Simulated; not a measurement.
Structure: BeTe (zincblende), at its r2SCAN minimum. Around Be lie 4 Te at 2.45 Å; around Te lie 4 Be at 2.45 Å.

Space group F-43m (No. 216). a = 5.657 Å, b = 5.657 Å, c = 5.657 Å, α = 90.00°, β = 90.00°, γ = 90.00°
```csv
atom,site,symmetry,x,y,z
Be,4a,-43m,0.0000,0.0000,0.0000
Te,4d,-43m,0.2500,0.2500,0.7500
```

The questions ask for values computed with an electronic-structure code on this geometry. The values are computed, non-magnetic.

Given (8×8×8 mesh): PBE gives an indirect gap of 2.02 eV, from Γ to X; the least direct gap is 3.64 eV at Γ.

Q: How does the gap change from PBE to PBE+SOC (8×8×8)?

A: The PBE+SOC gap is indirect, 1.73 eV (Γ to X), below the direct gap of 3.31 eV at Γ. The gap differs by -0.29 eV from PBE's.

Q: What does HSE06 give for the gap (6×6×6 mesh)?

A: With HSE06 the valence top lies at Γ and the conduction bottom at X, 2.69 eV higher; the smallest vertical gap, at Γ, is 4.48 eV. The gap differs by +0.67 eV from PBE's.

Q: Order these levels by the gap that they give, smallest first.
A. PBE
B. r2SCAN
C. PBE0
D. HSE06

A: A (2.02 eV), B (2.38 eV), D (2.69 eV), C (3.35 eV).

Q: What does G0W0@PBE with 135 empty bands, a screening cutoff of 120 eV and a 4×4×4 mesh give?

A: 2.80 eV (PBE's gap over the path plus the quasiparticle shift read on the mesh). The quasiparticle gap on this mesh is 2.79 eV (Γ to X), against 2.01 eV from PBE: +0.78 eV. Renormalisation factors Z lie between 0.76 and 0.80. G0W0 values are finite-basis, finite-mesh values.

Q: What are ε∞ and the Born charges with r2SCAN?

A: The clamped-ion dielectric constant comes out as 6.88 in all directions. Born charges, averaged over directions: Be +1.44, Te -1.44 e.

Q: What do these levels agree on?

A: Set against the finite-basis gap of 2.80 eV from G0W0@PBE (135 empty bands, 120 eV, 4×4×4), PBE's least gap plus the shift on the mesh, where the gap is 2.79 eV, the closest functional is HSE06, which differs by -0.11 eV. The others: r2SCAN -0.42, PBE0 +0.55, PBE -0.78 eV. The yardstick's own error is a tenth of an eV or more. r2SCAN covers 53 % of the step from PBE to HSE06. Spin-orbit coupling moves PBE's least or direct gap by up to 0.330 eV, so it has to be included where a tenth of an eV counts. All these functionals give a gap of the same kind, indirect.

Q: How do these values compare with experiment?

A:
Calculation and measurement side by side:
- Gap, measured 2.7 eV (indirect): PBE 2.02 (-0.68), PBE+SOC 1.73 (-0.97), HSE06 2.69 (-0.01), r2SCAN 2.38 (-0.32), PBE0 3.35 (+0.65) eV. Source: 2.7 eV (absolute (indirect, Gamma to X) gap; literature value quoted in the theory comparison; sample and temperature not stated; quoted in “The band structure of BeTe - a combined experimental and theoretical study”, 1997, arxiv:cond-mat/9712266).
Measured gaps include zero-point and thermal shifts, optical ones also the exciton binding, and spin-orbit coupling, which only the levels marked +SOC hold. Reports marked as nanostructured, strained, doped, implanted or mixed samples, and transport gaps, were set aside.

The meshes of the hybrids are coarse, so their gaps aren't converged to the digits shown.

Time and hardware: 9 timed runs behind this (inputs of 2 atoms) took 2 to 45 s of wall time each (median 5.3 s), on 2 threads of Arm Neoverse V2. Among them: PBE band structure, 2 s; r2SCAN single point, 2.8 s; PBE relaxation, 3.3 s; r2SCAN relaxation, 5.3 s; HSE06 single point, 44 s; PBE0 single point, 45 s. Launch command: `dft run input.yaml --threads 2 --pin off --max-ram 2211MiB --backend cpu --events-out ev --progress --plain --runs-dir out`. Each time covers all that its run computed. The hosts were shared, so the times are rough. The program was a development build.
